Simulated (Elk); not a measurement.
DyAl (Pm-3m): Fourier components of the computed spin density

```
CELL_PARAMETERS angstrom
3.58356 0.00000 0.00000
0.00000 3.58356 0.00000
0.00000 0.00000 3.58356
ATOMIC_POSITIONS crystal
Dy 0.50000 0.50000 0.50000
Al 0.00000 0.00000 0.00000
```

Geometry: a structure from the Materials Project; nothing is relaxed.

Settings: LDA, 9×9×9 k mesh, Fermi–Dirac smearing of 0.05 eV. Elk is version 11.2.3 with local patches, all-electron APW+lo. Site moments are integrated in spheres about the atoms. Seed fields start moments on Dy1↑.

Site moments (μB): Dy1 4.68, Al2 -0.02. Cell moment 4.68 μB.

F_M is the Fourier component of the spin density over the cell (no orbital part, no thermal factor), F_c that of the electron density; indices refer to the reciprocal vectors of the cell shown.

| h k l | equivalent reflections | sin θ/λ (1/Å) | size of F_M (μB/cell) | size of F_c (e/cell) |
| --- | --- | --- | --- | --- |
| 0 0 0 | 1 | 0.000 | 4.681 | 79.00 |
| 0 -1 0 | 6 | 0.140 | 4.176 | 48.56 |
| -1 0 1 | 12 | 0.197 | 3.684 | 64.02 |
| 1 1 1 | 8 | 0.242 | 3.304 | 43.46 |
| 0 0 -2 | 6 | 0.279 | 3.013 | 57.45 |
| -1 0 -2 | 24 | 0.312 | 2.713 | 39.52 |
| -1 1 -2 | 24 | 0.342 | 2.467 | 52.75 |
| 2 2 0 | 12 | 0.395 | 2.044 | 49.11 |
| 2 -2 1 | 24 | 0.419 | 1.882 | 34.46 |
| 0 0 3 | 6 | 0.419 | 1.913 | 34.43 |
| -3 1 0 | 24 | 0.441 | 1.744 | 46.12 |
| -1 -1 -3 | 24 | 0.463 | 1.601 | 32.70 |
| 2 -2 -2 | 8 | 0.483 | 1.479 | 43.63 |
| -2 -3 0 | 24 | 0.503 | 1.341 | 31.27 |
| -2 1 3 | 48 | 0.522 | 1.247 | 41.51 |
| 4 0 0 | 6 | 0.558 | 1.110 | 39.60 |
| 3 2 -2 | 24 | 0.575 | 1.007 | 28.92 |
| -4 0 -1 | 24 | 0.575 | 1.019 | 28.91 |
| 1 -4 -1 | 24 | 0.592 | 0.936 | 37.97 |
| 0 -3 3 | 12 | 0.592 | 0.884 | 38.02 |
| -3 3 -1 | 24 | 0.608 | 0.838 | 27.99 |
| 0 4 2 | 24 | 0.624 | 0.781 | 36.51 |
| 4 2 1 | 48 | 0.639 | 0.734 | 27.11 |
| -3 2 -3 | 24 | 0.654 | 0.698 | 35.15 |
| 4 -2 2 | 24 | 0.684 | 0.595 | 33.94 |
| -3 -4 0 | 24 | 0.698 | 0.504 | 25.63 |

One atom carries nearly all of the moment. What form factor |F_M|/|F_M(000)| does (1 1 1) give?

0.71 at sin θ/λ = 0.242 1/Å.

Elk makes no search for lower states. Without U a semilocal functional puts the f levels too near the Fermi level, which can change moments and the order of magnetic states; site and cell moments are spin moments. Spin–orbit coupling is left out although heavy atoms are present. With open f shells a run can end in a state that isn't the lowest. The state reached may lie above the lowest one, so it isn't offered as the ground state. These are results for the start and cell typed. The real compound can order otherwise, in a larger cell, or not at all, since semilocal functionals at zero temperature often overstate magnetism.

Run time: the Elk run behind this (2 atoms in its input) took 68 s of wall time on 2 threads of AMD EPYC 7571. Launch command: `OMP_NUM_THREADS=2 elk`. The host was shared with other jobs.
